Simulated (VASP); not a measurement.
**ZnNi under changes of volume**

One of the cells (12.545 Å³/atom); the others are scaled copies at fixed shape and fractional positions:

```
Zn Ni
1.0
     2.92756    0.00000    0.00000
     0.00000    2.92756    0.00000
     0.00000    0.00000    2.92756
Zn Ni
1 1
Direct
  0.50000 0.50000 0.50000
  0.00000 0.00000 0.00000
```

| Property | Result |
| --- | --- |
| Program | VASP 6.6.1 |
| Functional | PBE |
| Potentials or basis | VASP PAW PBE potentials, release 64 (Zn, Ni) |
| Cutoff | 520 eV |
| k mesh | 9 × 9 × 9 |
| Occupations | fermi-dirac, width 0.05 eV |
| Spin | collinear spin, ferromagnetic start |
| Starting moments | [0.0, 1.0] μB |

| volume (Å³/atom) | energy over the lowest point (meV/atom) | pressure (GPa) |
| --- | --- | --- |
| 11.562 | 13.33 | 8.0 |
| 11.808 | ? | ? |
| 12.054 | 0.00 | 1.0 |
| 12.545 | 5.61 | -4.5 |
| 12.791 | 14.15 | -6.7 |
| 13.037 | 26.13 | -8.8 |

Question: What does the run at 11.808 Å³/atom give?

Answer: Energy over the lowest point 4.01 meV/atom; pressure 4.3 GPa.

Worked out: A Birch-Murnaghan fit of order 3 (a polynomial in V^(-2/3)) to the other rows has its minimum at 12.14 Å³/atom with B0 = V·E''(V) = 145 GPa and B' = 4.8. It gives 4.02 meV/atom at 11.808 Å³/atom, against the run's 4.01, and -dE/dV = 4.3 GPa, against 4.3.

Energies are extrapolated to zero smearing.

Time and hardware: 6 timed runs behind this (PBE equation of state; inputs of 2 atoms) took 53 to 90 s of wall time each (median 81 s), on one MPI rank of Intel Xeon Platinum 8488C (Sapphire Rapids). Launch command: `mpirun -np 1 vasp_std > vasp.out`. The hosts were shared with other jobs, which can slow a run.
